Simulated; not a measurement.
## Lattice dynamics at Γ of LaCl₃ (P6_3/m)

Perturbation theory with PBEsol on the PBEsol cell, ground state and force constants on a 6×6×6 mesh. The values are computed, spin-unpolarised, and not measurements.

It is hexagonal, P6_3/m (No. 176); conventional cell a = 7.438 Å, c = 4.315 Å, 25.84 Å³ an atom. Around La lie 9 Cl at 2.92–2.93 Å; around Cl lie 3 La at 2.92–2.93 Å.

Space group P6_3/m (No. 176). a = 7.438 Å, b = 7.438 Å, c = 4.315 Å, α = 90.00°, β = 90.00°, γ = 120.00°

| atom | site | symmetry | x | y | z |
| --- | --- | --- | --- | --- | --- |
| La | 2c | -6.. | 0.6667 | 0.3333 | 0.7500 |
| Cl | 6h | m.. | 0.6113 | 0.6971 | 0.7500 |

Optical modes without the longitudinal term:

| ω (cm⁻¹) | degeneracy | IR intensity, summed over the level ((D/Å)²/amu) |
| --- | --- | --- |
| 83 | 1 | 0.00 |
| 102 | 2 | 0.00 |
| 121 | 1 | 0.00 |
| 155 | 1 | 15.92 |
| 157 | 2 | 0.00 |
| 163 | 2 | 20.03 |
| 172 | 1 | 0.00 |
| 173 | 2 | 0.00 |
| 180 | 2 | 0.00 |
| 188 | 2 | 3.90 |
| 201 | 1 | 0.00 |
| 205 | 2 | 0.00 |
| 207 | 1 | 0.00 |
| 250 | 1 | 0.00 |

The zone-centre optical frequencies run from 83 to 250 cm⁻¹, none imaginary (the rest of the zone wasn't tested). With the long-range field the highest mode reaches 252 cm⁻¹. Of the real levels 3 are infrared active, the strongest at 163 cm⁻¹.

The electronic dielectric tensor ε∞ is 3.80 along x and y, 4.16 along z. With the ions relaxed, ε⁰ is 8.3 along x and y, 11.0 along z. Born charges, averaged over directions: La +4.00, Cl -1.33 e.

For comparison, on the r2SCAN cell the mean ε∞ is 3.77 with PBE (ground state on 6×6×6; least gap 3.73 eV).

Spin-orbit coupling is left out.

Cost: 6 timed runs behind this took 12 s to 6.7 min of wall time each (median 39 s), on 2 threads of AMD EPYC 7R13 (Zen 3). For example: PBE band structure (8 atoms), 12 s; PBE relaxation (8 atoms), 25 s; PBEsol relaxation (8 atoms), 31 s; r2SCAN relaxation (8 atoms), 47 s; PBEsol phonon run, 6.7 min. Launch command: `dft run input.yaml --threads 2 --pin off --max-ram 20275MiB --backend cpu --events-out ev --progress --plain --runs-dir out`. Each time covers all that its run computed. The hosts were shared, and the program was a development build.
